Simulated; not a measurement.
ZrSeS (P3m1) from a database structure, relaxed with r2SCAN+rVV10. The symmetry is P3m1 (No. 156, trigonal); a = 3.731 Å, c = 6.027 Å in the conventional setting, 24.22 Å³ an atom. Zr is surrounded by 3 S at 2.56 Å and 3 Se at 2.69 Å; Se is surrounded by 3 Zr at 2.69 Å; S is surrounded by 3 Zr at 2.56 Å.

The axes x, y and z are those of this cell:
```xyz
3
Lattice="3.7308 0.0000 0.0000 -1.8654 3.2309 0.0000 0.0000 0.0000 6.0270" Properties=species:S:1:pos:R:3 pbc="T T T"
Zr    1.8654    1.0770    0.0770
Se    0.0000    2.1540    4.4847
S     0.0000    0.0000    1.4653
```

Unstrained: The PBE gap is indirect, 0.613 eV (Γ to L), below the direct gap of 1.256 eV at Γ. The r2SCAN gap is indirect, 0.925 eV (Γ to L), below the direct gap of 1.566 eV at Γ. The HSE06 gap is indirect, 1.314 eV (Γ to L), below the direct gap of 2.045 eV at Γ. Meshes: PBE 12×12×4, r2SCAN 12×12×4, HSE06 6×6×4. Strains are changes of length per length. After each strain the atoms were relaxed again with r2SCAN+rVV10 within the symmetry that the strain leaves, so tilts or polar shifts that break it weren't tested; points keep the names that they have in the unstrained zone. Calculated for a static, non-magnetic cell.

Task: Apply isotropic +5.6 % on every length. How far does the gap move, against the unstrained cell?

Result: PBE: the gap goes from 0.613 to 1.119 eV (+0.506 eV); the edges go from Γ → L to Γ–K (0.23) → L; with r2SCAN the top three valence levels at Γ, grouped 2+1 from the top over 52 meV, become 1+2 over 73 meV. r2SCAN: the gap goes from 0.925 to 1.422 eV (+0.497 eV); the edges go from Γ → L to Γ–K (0.23) → L. HSE06: the gap goes from 1.314 to 1.902 eV (+0.588 eV); the edges go from Γ → L to Γ–K (0.23) → L.

Task: Apply uniaxial -4.06 % along y, other directions held. How far does the gap move, against the unstrained cell?

Result: PBE: the gap goes from 0.613 to 0.161 eV (-0.452 eV); with r2SCAN the top three valence levels at Γ, grouped 2+1 from the top over 52 meV, become 1+1+1 over 346 meV. r2SCAN: the gap goes from 0.925 to 0.451 eV (-0.474 eV). HSE06: the gap goes from 1.314 to 0.801 eV (-0.513 eV).

Task: Apply uniaxial +3.45 % along x, other directions held. How far does the gap move, against the unstrained cell?

Result: PBE: the gap goes from 0.613 to 0.699 eV (+0.086 eV); with r2SCAN the top three valence levels at Γ, grouped 2+1 from the top over 52 meV, become 1+1+1 over 205 meV. r2SCAN: the gap goes from 0.925 to 1.006 eV (+0.081 eV). HSE06: the gap goes from 1.314 to 1.414 eV (+0.100 eV).

Task: Estimate what isotropic +2.16 % on every length does to the gap.

Result: PBE: the gap goes from 0.613 to 0.877 eV (+0.264 eV); the edges go from Γ → L to (-0.109, 0.052, 0) → L; with r2SCAN the top three valence levels at Γ, grouped 2+1 from the top over 52 meV, become 2+1 over 11 meV. r2SCAN: the gap goes from 0.925 to 1.177 eV (+0.252 eV); the edges go from Γ → L to (-0.109, 0.052, 0) → L. HSE06: the gap goes from 1.314 to 1.619 eV (+0.305 eV).

The runs are scalar-relativistic, without spin-orbit coupling.

Where an edge lies off the special points, it is a point of the mesh or the k point where a search put PBE's edge or least direct gap, reused for the other functionals, whose own edges may lie a little apart.

Coordinates of k points refer to the reciprocal vectors of the primitive cell of the runs.

The meshes of the hybrids are coarse, so their gaps aren't converged to the digits shown.

The splittings at Γ are without spin-orbit coupling, which regroups them where it is of like size or larger.

Wall time of the runs with 3 atoms in the input: PBE single point (5 runs), 1.3 to 2.8 s each; r2SCAN single point (5 runs), 2.6 to 6.6 s each; HSE06 single point (5 runs), 40 to 52 s each. They ran on 4 threads of AMD EPYC 9R45 (Zen 5). Launch command: `dft run input.yaml --threads 4 --pin off --max-ram 4608MiB --backend cpu --events-out ev --progress --plain --runs-dir out`. Each time covers all that its run computed. The hosts were shared with other jobs. The program was a development build.
